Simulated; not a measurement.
**CrB: a single-point run**

Wanted: a converged single-point run for CrB, and a check of what comes out. The structure is shown as the input types it.

Method: DFT, PBE, PAW with the program's default frozen-core files, scalar-relativistic (as first typed).

## 1. The structure to begin with

Symmetry: Cmcm, No. 63, orthorhombic system. The conventional cell has a = 2.969 Å, b = 7.858 Å, c = 2.932 Å, α = 90.00°, β = 90.00°, γ = 90.00°. Cr (site symmetry m2m) is surrounded by 7 B at 2.18 to 2.28 Å. B (site symmetry m2m) is surrounded by 2 B at 1.79 Å and 7 Cr at 2.18 to 2.28 Å.

Coordinates:

```
Cr B
1.0
     1.48450   -3.92900    0.00000
     1.48450    3.92900    0.00000
     0.00000    0.00000    2.93200
Cr B
2 2
Cartesian
  1.4845 -2.7935 0.7330
  1.4845 2.7935 2.1990
  1.4845 -0.5108 0.7330
  1.4845 0.5108 2.1990
```

## 2. The calculation

The input, input.yaml:

```yaml
crystal:
  lattice:
    - [1.4845, -3.929, 0.0]
    - [1.4845, 3.929, 0.0]
    - [0.0, 0.0, 2.932]
  atoms:
    - { symbol: Cr, position: [0.8555, 0.1445, 0.25], spin: 3.0 }
    - { symbol: Cr, position: [0.1445, 0.8555, 0.75], spin: 3.0 }
    - { symbol: B, position: [0.565, 0.435, 0.25] }
    - { symbol: B, position: [0.435, 0.565, 0.75] }
magnetization:
  spin_polarized: true
kpoints:
  mp_grid: { grid: [10, 9, 11] }
scf:
  occupations: { method: fermi_dirac, width: 0.1 }
  lower_state_search: "off"
  max_iter: 60
hamiltonian:
  xc: pbe
  pseudopotentials: { kind: paw }
output:
  forces: true
  stress: true
  eigenvalues: true
  populations: true
```

Launch:

```sh
$ dft run input.yaml --threads 2 --pin off --max-ram 6144MiB --backend cpu --events-out ev --progress --plain --runs-dir out
```

What happens when this is run?

The program finished normally, with warnings (seeded moment not kept, symmetry narrowed by mesh). Its log warns: «crystal.symmetry: narrowed to the stabiliser of the k-point mesh — unitary ops 8 → 4; excluded 4 operations that carry a point of the 10×9×11 mesh (shift [0, 0 ...»

The suspect setting: kpoints.mp_grid.grid is [10, 9, 11]. Unequal divisions along equivalent axes break the crystal's symmetry in the sampling.

The test: set kpoints.mp_grid.grid to [10, 10, 10].

Cost: of two timed runs behind this (inputs of 4 atoms), the shorter took 14 s of wall time and the longer 66 s, on 2 threads of Intel Xeon 6975P-C (Granite Rapids). The hosts were shared, so the times are rough. The program was a development build.
